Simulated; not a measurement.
# Na2Te under pressure

Method: DFT r2SCAN, scalar-relativistic, plane waves, PAW. (500 eV cutoff, 6×6×6 k-mesh, Gaussian smearing of 0.02 eV, no spin polarisation)

Reference structure (relaxed):

```
Na Te
1.0
     0.00000    3.63926    3.63926
     3.63926    0.00000    3.63926
     3.63926    3.63926    0.00000
Na Te
2 1
Cartesian
  1.8196 1.8196 1.8196
  5.4589 5.4589 5.4589
  0.0000 0.0000 0.0000
```

Cell and atoms are relaxed at each pressure within the symmetry of the start, at zero temperature, so transitions that lower the symmetry aren't seen. The k-mesh given is that at zero pressure and may differ at others. a, b and c are the lengths of the cell vectors above. ΔH is E + PV over the energy at zero pressure. Gaps are generalised Kohn–Sham gaps over the whole zone.

Spin-orbit coupling is left out, which matters for the bands and energies of heavy elements.

```tsv
P (GPa)	V (Å³/atom)	V/V0	a (Å)	b (Å)	c (Å)	ΔH (eV/atom)	gap (eV)
-3	40.89	1.272	5.577	5.577	5.577	-0.665	2.06
0	32.13	1.000	5.147	5.147	5.147	0.000	2.67
3	?	?	?	?	?	?	?
8	25.46	0.792	4.762	4.762	4.762	1.406	3.27
15	?	?	?	?	?	?	?
30	19.58	0.609	4.363	4.363	4.363	4.421	2.94
60	16.38	0.510	4.111	4.111	4.111	7.750	2.57
```

Task: What stands in the row for 3 GPa?

Result: V 28.62 Å³/atom; V/V0 0.891; a 4.952 Å; b 4.952 Å; c 4.952 Å; ΔH 0.566 eV/atom; gap 3.02 eV.

Task: What stands in the row for 15 GPa?

Result: V 22.80 Å³/atom; V/V0 0.709; a 4.590 Å; b 4.590 Å; c 4.590 Å; ΔH 2.455 eV/atom; gap 3.16 eV.

Time and hardware: 13 of the runs behind this (inputs of 3 atoms) took 9.6 to 38 s of wall time each (median 18 s), on one thread of Arm Neoverse V1. For example: r2SCAN cell relaxation, 21 s. Launch command: `dft run input.yaml --threads 1 --pin off --max-ram 2560MiB --backend cpu --events-out ev --progress --plain --runs-dir out`. The hosts were shared with other jobs. The program was a development build.
